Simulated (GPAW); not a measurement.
A run of GPAW 26.7.0:

The input run.py:

```python
from ase.eos import EquationOfState
from ase.io import Trajectory, read
from ase.units import GPa
from gpaw import GPAW, PW

atoms = read('POSCAR')

traj = Trajectory('eos.traj', 'w')
volumes, energies = [], []
for x in [0.94, 0.96, 0.98, 1.0, 1.02, 1.04, 1.06]:
    a = atoms.copy()
    a.set_cell(atoms.cell * x**(1 / 3), scale_atoms=True)
    calc = GPAW(mode=PW(800),
                xc={'name': 'C09-vdW', 'backend': 'libvdwxc'},
                kpts={'size': (8, 8, 8), 'gamma': True},
                occupations={'name': 'fermi-dirac', 'width': 0.05},
                nbands=19,
                convergence={'density': 1e-05, 'energy': 1e-05},
                maxiter=150,
                txt=f'eos-{x:.2f}.txt')
    a.calc = calc
    energies.append(a.get_potential_energy(force_consistent=True))
    volumes.append(a.get_volume())
    calc.write(f'eos-{x:.2f}.gpw')
    traj.write(a)
    print(f'{x:.2f} {volumes[-1]:10.4f} A^3 {energies[-1]:14.6f} eV', flush=True)

v0, e0, B = EquationOfState(volumes, energies, eos='birchmurnaghan').fit()
print(f'V0 = {v0:.4f} A^3, E0 = {e0:.6f} eV, B0 = {B / GPa:.2f} GPa')
```

The input POSCAR:

```
NbC
1.0
    0.0000000000      2.2345500000      2.2345500000
    2.2345500000      0.0000000000      2.2345500000
    2.2345500000      2.2345500000      0.0000000000
Nb C
1 1
Direct
    0.0000000000      0.0000000000      0.0000000000
    0.5000000000      0.5000000000      0.5000000000
```

Potentials or basis: GPAW PAW data sets (gpaw-data 1.2.1), pw.

Command:

```console
$ OMP_NUM_THREADS=1 python run.py
```

Hardware: 1 thread of Arm Neoverse V2, on a shared host.

Q: How long does it take, and how much memory?

A: It took 89 s on 1 thread of Arm Neoverse V2 (shared host), peak memory 0.33 GiB. Counts: scf iterations 67, plane waves 1090, bands 19, k points 29.
